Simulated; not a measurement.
## Structures of Nb₃Sn: which is lowest?

Plane-wave DFT with scalar-relativistic PAW potentials, cutoff 420 eV, Γ-centred meshes chosen by cell and gap, Gaussian smearing with energies taken to zero width. Every cell was relaxed (cell and atoms) in a run of its own, within the symmetry of its start. Functional: PBE.

Relaxed structures (starts from databases or built by putting these elements on another compound's sites):
A. Pm-3n, 8 atoms in the computed cell, a = 5.319 Å; sites (symmetry × multiplicity) Nb -4m.2 × 6, Sn m-3. × 2; start: database
B. P6_3/mmc, 8 atoms in the computed cell, a = 5.969 Å, c = 4.944 Å; sites (symmetry × multiplicity) Nb mm2 × 6, Sn -6m2 × 2; start: built
C. Fm-3m, 4 atoms in the computed cell, a = 6.709 Å; sites (symmetry × multiplicity) Nb -43m × 8 + m-3m × 4, Sn m-3m × 4; start: built
D. I4/mmm, 4 atoms in the computed cell, a = 4.062 Å, c = 9.222 Å; sites (symmetry × multiplicity) Nb -4m2 × 4 + 4/mmm × 2, Sn 4/mmm × 2; start: built
E. P6_3/m, 8 atoms in the computed cell, a = 6.962 Å, c = 3.832 Å; sites (symmetry × multiplicity) Nb m.. × 6, Sn -6.. × 2; start: built
F. Pm-3m, 4 atoms in the computed cell, a = 4.224 Å; sites (symmetry × multiplicity) Nb 4/mm.m × 3, Sn m-3m × 1; start: built
G. Cmmm, 4 atoms in the computed cell, a = 6.325 Å, b = 6.389 Å, c = 3.721 Å; sites (symmetry × multiplicity) Nb ..2/m × 4 + mmm × 2, Sn mmm × 2; start: built

Q: Rank them by energy. Could pressure change the order?

A:
```tsv
structure	group	E − E(lowest) (meV/atom)	V (Å³/atom)	gap on mesh (eV)
A	Pm-3n	0.0	18.81	0.00
G	Cmmm	67	18.80	0.00
F	Pm-3m	94	18.85	0.00
B	P6_3/mmc	109	19.07	0.00
D	I4/mmm	170	19.02	0.00
C	Fm-3m	182	18.88	0.00
E	P6_3/m	347	20.11	0.00
```

A is lowest, 67 meV/atom under G. The two lowest differ in volume by under 3 %, too little for a first-order estimate of what pressure does to that pair (other pairs aren't weighed here); with rigid cells even 3 % in favour of the higher one would need about 19 GPa. Other structures may lie lower than all of these, and vibrations aren't counted.

Run times: 7 timed runs behind this (PBE cell relaxation; inputs of 4 to 8 atoms) needed 41 s to 3.5 min of wall time each (median 69 s), on one thread of various Arm Neoverse and Intel Xeon processors. Launch command: `dft run input.yaml --threads 1 --pin off --max-ram 2560MiB --backend cpu --events-out ev --progress --plain --runs-dir out`. The hosts were shared, and the program was a development build.
